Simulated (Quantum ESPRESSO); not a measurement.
Runs of Quantum ESPRESSO 7.5 on MnAu. It takes space group P4/mmm (No. 123, tetragonal). The conventional cell has a = 3.189 Å, b = 3.189 Å, c = 3.310 Å, α = 90.00°, β = 90.00°, γ = 90.00°. Au (site symmetry 4/mmm) has 8 Mn at 2.80 Å and 4 Au at 3.19 Å as nearest neighbours. Mn (site symmetry 4/mmm) is surrounded by 8 Au at 2.80 Å and 4 Mn at 3.19 Å. The cell comes from a database or a generator and needn't be the stable form of this composition.

```tsv
task	level	potentials or basis	U	cell	k mesh	cutoff (eV)	smearing	hubbard projectors	form of the LDA correlation	gap on the mesh (eV)	pressure (GPa)	moment (μB)
single point	PBEsol+U	GBRV 1.5 PBEsol	Au d U = 3 eV, Mn d U = 3 eV	as given	8 × 8 × 8	612	fermi-dirac 0.05 eV	ortho-atomic	-	none	(d)	(a)
single point	PBEsol+U	GBRV 1.5 PBEsol	Au d U = 4 eV, Mn d U = 4 eV	as given	8 × 8 × 8	612	fermi-dirac 0.05 eV	ortho-atomic	-	none	4.5	4.68
single point	PBEsol+U	GBRV 1.5 PBEsol	Au d U = 8 eV, Mn d U = 8 eV	as given	8 × 8 × 8	612	fermi-dirac 0.05 eV	ortho-atomic	-	none	12.8	4.85
single point	PBEsol+U	GBRV 1.5 PBEsol	Au d U = 1 eV, Mn d U = 1 eV	as given	8 × 8 × 8	612	fermi-dirac 0.05 eV	ortho-atomic	-	none	(b)	4.32
phonons	LDA	GBRV 1.5 LDA	-	relaxed	7 × 7 × 7	612	gaussian 0.2 eV	-	PZ81	none	-0.1	3.74
single point	PBEsol+U	GBRV 1.5 PBEsol	Au d U = 2 eV, Mn d U = 2 eV	as given	8 × 8 × 8	612	fermi-dirac 0.05 eV	ortho-atomic	-	none	(c)	4.46
single point	PBEsol	GBRV 1.5 PBEsol	-	as given	8 × 8 × 8	612	fermi-dirac 0.05 eV	ortho-atomic	-	none	-7.9	4.14
band structure	PBEsol	PseudoDojo 0.4.1 SR PBEsol standard	-	as given	7 × 7 × 7	1306	fermi-dirac 0.05 eV	-	-	none	-6.8	4.31
```

Alike in all rows: spin collinear, ferromagnetic start.

Problem. Estimate the missing entries.

Solution. (a) 4.59; (b) -4.4; (c) -1.4; (d) 1.8.

Caveats: the U is typed as a test and isn't derived for this compound (some runs); the mesh is thin for the phonons of a metal (some runs).

A k mesh can miss the band edges, and the runs leave out spin-orbit coupling on Au.

A gap of «none» marks a metal or a gap under the smearing width.

Not every run made on this cell is shown here.

Wall times: PBEsol single point (2 atoms), 33 s on 2 MPI ranks; PBEsol+U single point (5 runs, 2 atoms), 34 to 40 s each on 2 MPI ranks; PBEsol band structure (2 atoms), 2.9 min on 2 MPI ranks; LDA phonon run, 20 min on one thread. They ran on Arm Neoverse V2 or Intel Xeon Platinum 8375C (Ice Lake). Each time covers all that its run computed. The hosts were shared with other jobs.
